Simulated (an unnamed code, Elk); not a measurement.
## unnamed-code LAPW against Elk on Lu

```
Lu
1.0
     3.50990    0.00000    0.00000
    -1.75495    3.03966    0.00000
     0.00000    0.00000    5.56660
Lu
2
Direct
  0.33333 0.66667 0.25000
  0.66667 0.33333 0.75000
```

Atom numbers follow the list: Lu1, Lu2.

The cell is COD entry 1538083, as deposited and not checked against the literature; nothing was relaxed.

No spin–orbit coupling, which matters for the heavy atoms here.

All numbers are computed: DFT, PBE, all-electron LAPW, scalar-relativistic (unnamed code); DFT, PBE, all-electron APW+lo, Dirac cores, scalar-relativistic bands (Elk 11.2.3 with local patches).

For LAPW: a Γ-centred 13×13×8 k mesh, Fermi–Dirac smearing of 0.03 eV, basis error target 0.5 meV/atom, no spin polarisation. Elk uses a Γ-centred 11×11×6 k mesh, Fermi–Dirac smearing of 0.0544 eV, R·Kmax = 8 on the mean sphere radius, lmax = 10.

Levels are in eV from the Fermi level of each run, named by the unnamed code's filling and matched by band index.

Give the gap or its absence and band levels at some symmetry points as each program finds them.

Gap: none: bands cross the Fermi level, a metal.
```tsv
quantity	unnamed code	Elk	difference
third level below zero at L (0.500, 0.000, 0.500)	-4.918	-4.907	+0.011
highest filled level at L (0.500, 0.000, 0.500)	-2.063	-2.068	-0.005
lowest empty level at L (0.500, 0.000, 0.500)	0.075	0.074	-0.001
third empty level at L (0.500, 0.000, 0.500)	1.325	1.322	-0.003
third level below zero at M (0.500, 0.000, 0.000)	-1.361	-1.366	-0.005
highest filled level at M (0.500, 0.000, 0.000)	-0.329	-0.331	-0.002
lowest empty level at M (0.500, 0.000, 0.000)	1.507	1.504	-0.003
third empty level at M (0.500, 0.000, 0.000)	2.283	2.282	-0.001
third level below zero at A (0.000, 0.000, 0.500)	-4.898	-4.885	+0.013
highest filled level at A (0.000, 0.000, 0.500)	-4.376	-4.384	-0.008
lowest empty level at A (0.000, 0.000, 0.500)	1.141	1.142	+0.001
third empty level at A (0.000, 0.000, 0.500)	2.130	2.134	+0.004
```

How closely do the listed levels (all under 8 eV) agree, and where least?

On average within 5 meV; the largest difference is 13 meV, for the third level below zero at A (0.000, 0.000, 0.500). Mesh, smearing or basis can differ between the runs, so the differences give a measure of numerical error and don't rank the programs.

Wall times with 2 atoms in the input: unnamed code, 50 s on one thread (processor not recorded). The times give a sense of scale. Some hosts were shared, so the times are rough. The unnamed code was a development build.
